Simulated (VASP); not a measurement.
A run of VASP 6.6.1 is set up as follows.

Contents of INCAR:

```
PREC = Accurate
ENCUT = 520
EDIFF = 1E-6
ISMEAR = 0
SIGMA = 0.1
LREAL = False
LASPH = True
NELM = 60
ALGO = Normal
ISIF = 2
LWAVE = False
LCHARG = True
GGA = PE
LELF = True
LVHAR = True
NBANDS = 16
```

Contents of KPOINTS:

```
regular mesh
0
Gamma
  6 6 4
```

The input POSCAR:

```
AlAs
1.0
    4.0023940520      0.0000000000      0.0000000000
   -2.0011970260      3.4661749250      0.0000000000
    0.0000000000      0.0000000000      6.5778050000
Al As
2 2
Direct
    0.3333333300      0.6666666700      0.0006830000
    0.6666666700      0.3333333300      0.5006830000
    0.3333333300      0.6666666700      0.3753170000
    0.6666666700      0.3333333300      0.8753170000
```

Potentials or basis: VASP PAW PBE potentials, release 64 (Al, As).

Command:

```bash
$ cat potpaw_PBE.64/Al/POTCAR potpaw_PBE.64/As/POTCAR > POTCAR
$ mpirun -np 1 vasp_std > vasp.out
```

Question: Predict the band gap on the k mesh.

Answer: 1.74 eV, indirect (least direct gap 1.78 eV).

Question: What does it give for the pressure?

Answer: 2.3 GPa.

Forces on the atoms (eV/Å):
```
Al   0.000  0.000  0.009
Al   0.000  0.000  0.009
As   0.000  0.000 -0.009
As   0.000  0.000 -0.009
```

A k mesh can miss the band edges. A hybrid or GW would open this gap; PBE tends to underestimate it.

Cost: the PBE single point behind this (4 atoms in its input) took 18 s on one MPI rank of Intel Xeon 6975P-C (Granite Rapids). The host was shared, so the time is rough.
